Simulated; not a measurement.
# Varying the input for InAgS₂

The reference input for the program (plane-wave DFT with PAW):

```yaml
crystal:
  lattice:
    - [1.8799455725, 1.0853870823, 6.4547556852]
    - [-1.8799455725, 1.0853870823, 6.4547556852]
    - [0.0, -2.1707741647, 6.4547556852]
  atoms:
    - { symbol: In, position: [0.0, 0.0, 0.0] }
    - { symbol: Ag, position: [0.5, 0.5, 0.5] }
    - { symbol: S, position: [0.735, 0.735, 0.735] }
    - { symbol: S, position: [0.265, 0.265, 0.265] }
basis:
  ecutwfc: 420
kpoints:
  mp_grid: { grid: [6, 6, 6] }
hamiltonian:
  xc: pbe
scf:
  occupations: { method: gaussian, width: 0.1 }
output:
  forces: true
  stress: true
  eigenvalues: true
```

Command:

```bash
dft run input.yaml --threads 1 --pin off --max-ram 1331MiB --backend cpu --events-out ev --progress --plain --runs-dir out
```

The run converges in 6 SCF iterations on 32 irreducible k-points: pressure 7.19 GPa, largest force 1.900 eV/Å, gap on the sampled k-points 0.65 eV.

These settings were drawn at random to show what each does; none of the numbers is a converged property of the crystal. Each trial's input is given as a difference from the reference's; energies are extrapolated to zero smearing where there is one, and pressure is positive in compression.

Trial 1:

```diff
 basis:
-  ecutwfc: 420
+  ecutwfc: 30.0
 scf:
+  max_iter: 20
```

The run converges in 11 SCF iterations on 32 irreducible k-points: energy 554 eV per atom above the reference, pressure -1817 GPa (unreliable at so low a cutoff), largest force 6.115 eV/Å (unreliable too), no gap. It warns that the cutoff lies under the recommended one, 420 eV for these potentials.

Trial 2:

```diff
 kpoints:
-  mp_grid: { grid: [6, 6, 6] }
+  mp_grid: { grid: [7, 1, 1] }
```

The run converges in 8 SCF iterations on 4 irreducible k-points: energy 723 meV per atom above the reference, pressure 11.45 GPa, largest force 2.024 eV/Å, gap on the sampled k-points 1.07 eV. It warns that the mesh lowers the symmetry.

Trial 3:

```diff
 kpoints:
-  mp_grid: { grid: [6, 6, 6] }
+  mp_grid: { grid: [3, 3, 3] }
 hamiltonian:
-  xc: pbe
+  xc: lda
 scf:
+  max_iter: 100
```

The run converges in 7 SCF iterations on 6 irreducible k-points: pressure 0.60 GPa, largest force 1.612 eV/Å, gap on the sampled k-points 0.80 eV.

Trial 4:

```diff
-basis:
-  ecutwfc: 420
+basis: {}
 kpoints:
-  mp_grid: { grid: [6, 6, 6] }
+  mp_grid: { grid: [3, 3, 3] }
 hamiltonian:
-  xc: pbe
+  xc: pbesol
 scf:
+  n_extra_bands: 5
 output:
-  stress: true
+  stress: false
+accuracy: high
+magnetization:
+  spin_polarized: true
+  initial_magnetization: 1.0
```

The run converges in 12 SCF iterations on 6 irreducible k-points: largest force 1.654 eV/Å, gap on the sampled k-points 0.93 eV, cell moment 0.00 μB. It warns that the starting moments were lost.

Trial 5:

```diff
 kpoints:
-  mp_grid: { grid: [6, 6, 6] }
+  mp_grid: { grid: [3, 6, 1] }
 scf:
-  occupations: { method: gaussian, width: 0.1 }
+  occupations: { method: cold, width: 0.35 }
+  mixing: { preconditioner: none }
+  max_iter: 62
```

The run converges in 12 SCF iterations on 10 irreducible k-points: energy 11.1 meV per atom above the reference, pressure 6.86 GPa, largest force 1.918 eV/Å, gap on the sampled k-points 0.97 eV, smearing narrowed by the program to 0.126 eV. It warns that the mesh lowers the symmetry.

Trial 6:

```diff
 basis:
-  ecutwfc: 420
+  ecutwfc: "22 Ry"
 scf:
+  lower_state_search: "off"
```

The run converges in 6 SCF iterations on 32 irreducible k-points: energy 52.3 meV per atom above the reference, pressure 7.28 GPa, largest force 1.913 eV/Å, gap on the sampled k-points 0.66 eV. It warns that the cutoff lies under the recommended one, 420 eV for these potentials.

Trial 7:

```diff
 basis:
-  ecutwfc: 420
+  ecutwfc: 270
+  precision: f64
 kpoints:
-  mp_grid: { grid: [6, 6, 6] }
+  mp_grid: { kspacing: 1.4 }
 hamiltonian:
-  xc: pbe
+  xc: pw91
 scf:
-  occupations: { method: gaussian, width: 0.1 }
+  occupations: { method: tetrahedron }
+  n_extra_bands: 0
+  max_iter: 51
+magnetization:
+  spin_polarized: true
+  initial_magnetization: 48
```

The program refuses the input:

```text
Error: YAML parse error: error: line 17 column 7: hamiltonian.xc: unknown variant `pw91`, expected one of `lda`, `lda-pw`, `pw92`, `pbe`, `pbesol`, `rpbe`, `revpbe`, `blyp`, `pbe0`, `revpbe0`, `b3lyp`, `b3lyp5`, `hse06`, `wpbeh`, `hiss`, `lc_wpbe`, `cam_b3lyp`, `hf`, `r2scan` …
```

Next try, with these keys changed back:

```diff
 hamiltonian:
-  xc: pw91
+  xc: pbe
```

The program refuses the input:

```text
Error: inconsistent input (scf.n_extra_bands): n_bands = 22 cannot host the net starting moment |Σ_I m_I| = 48.0000 μB: with N_el = 44 the majority spin channel must hold (N_el + |M|)/2 = 46.0000 electrons at no more than one per band — at least 46 bands (22 bands cap the reachable moment at 2·n_bands − N_el = 0.0000 μB) …
```

Next try, with these keys changed back:

```diff
 scf:
-  n_extra_bands: 0
```

The run converges in 16 SCF iterations on 4 irreducible k-points: energy 662 meV per atom above the reference, pressure 10.31 GPa, largest force 1.197 eV/Å, gap on the sampled k-points 0.67 eV, cell moment 0.00 μB. It warns that the printed bands weren't solved further after the SCF; that the cutoff lies under the recommended one, 420 eV for these potentials; that the starting moments were lost; that the state wasn't tested for a lower one; that forces and stress under tetrahedra may miss the energy's slope.

Trial 8:

```diff
 kpoints:
-  mp_grid: { grid: [6, 6, 6] }
+  mp_grid: { grid: [1, 5, 1] }
```

The run converges in 8 SCF iterations on 3 irreducible k-points: energy 732 meV per atom above the reference, pressure 11.38 GPa, largest force 2.001 eV/Å, gap on the sampled k-points 1.07 eV. It warns that the mesh lowers the symmetry.

Trial 9:

```diff
 kpoints:
-  mp_grid: { grid: [6, 6, 6] }
+  mp_grid: { grid: [3, 3, 3], shift: [0.92, 0.36, 0.38] }
 hamiltonian:
-  xc: pbe
+  xc: pbesol
 scf:
-  occupations: { method: gaussian, width: 0.1 }
+  occupations: { method: methfessel_paxton, width: 0.2 }
```

The run converges in 7 SCF iterations on 27 irreducible k-points: pressure 2.64 GPa, largest force 1.900 eV/Å. It warns that the mesh lowers the symmetry.

Trial 10:

```diff
 kpoints:
-  mp_grid: { grid: [6, 6, 6] }
+  mp_grid: { grid: [3, 3, 3], shift: [0.62, 0.83, 0.04] }
 hamiltonian:
-  xc: pbe
+  xc: blyp
 scf:
-  occupations: { method: gaussian, width: 0.1 }
+  occupations: { method: gaussian }
+  max_iter: 300
```

The run converges in 6 SCF iterations on 27 irreducible k-points: pressure 12.34 GPa, largest force 2.083 eV/Å, gap on the sampled k-points 0.95 eV. It warns that the mesh lowers the symmetry. Forces of BLYP on these PAW sets can be off by 10 %.

Trial 11:

```diff
 basis:
-  ecutwfc: 420
+  ecutrho_ratio: 8
 kpoints:
-  mp_grid: { grid: [6, 6, 6] }
+  mp_grid: { grid: [3, 3, 3] }
 hamiltonian:
-  xc: pbe
+  xc: revpbe
 scf:
-  occupations: { method: gaussian, width: 0.1 }
+  occupations: { method: gaussian, width: 0.15 }
+  mixing: { ndim: 2, q_tf: 0.37 }
+  initial_density: { chi_scale: 0, normalization: atom }
+  max_iter: 54
```

The run converges in 13 SCF iterations on 6 irreducible k-points: pressure 9.70 GPa, largest force 1.739 eV/Å, gap on the sampled k-points 1.15 eV. Forces of revPBE on these PAW sets can be off by 10 %.

Trial 12 (origin moved):

```diff
 crystal:
   atoms:
-    - { symbol: In, position: [0.0, 0.0, 0.0] }
-    - { symbol: Ag, position: [0.5, 0.5, 0.5] }
-    - { symbol: S, position: [0.735, 0.735, 0.735] }
-    - { symbol: S, position: [0.265, 0.265, 0.265] }
+    - { symbol: In, position: [0.983, 0.477, 0.876] }
+    - { symbol: Ag, position: [1.483, 0.977, 1.376] }
+    - { symbol: S, position: [1.718, 1.212, 1.611] }
+    - { symbol: S, position: [1.248, 0.742, 1.141] }
```

The run converges in 6 SCF iterations on 32 irreducible k-points: the reference's energy to 0.01 meV per atom, pressure 7.19 GPa, largest force 1.900 eV/Å, gap on the sampled k-points 0.65 eV.

Wall time of the runs with 4 atoms in the input, where recorded: LDA single point, 6.6 s; PBE single point (8 runs), 5 to 13 s each; revPBE single point, 13 s; PBEsol single point (2 runs), 12 to 14 s each; BLYP single point, 13 s. They ran on one thread (processor not recorded). Each time covers all that its run computed. The program was a development build.
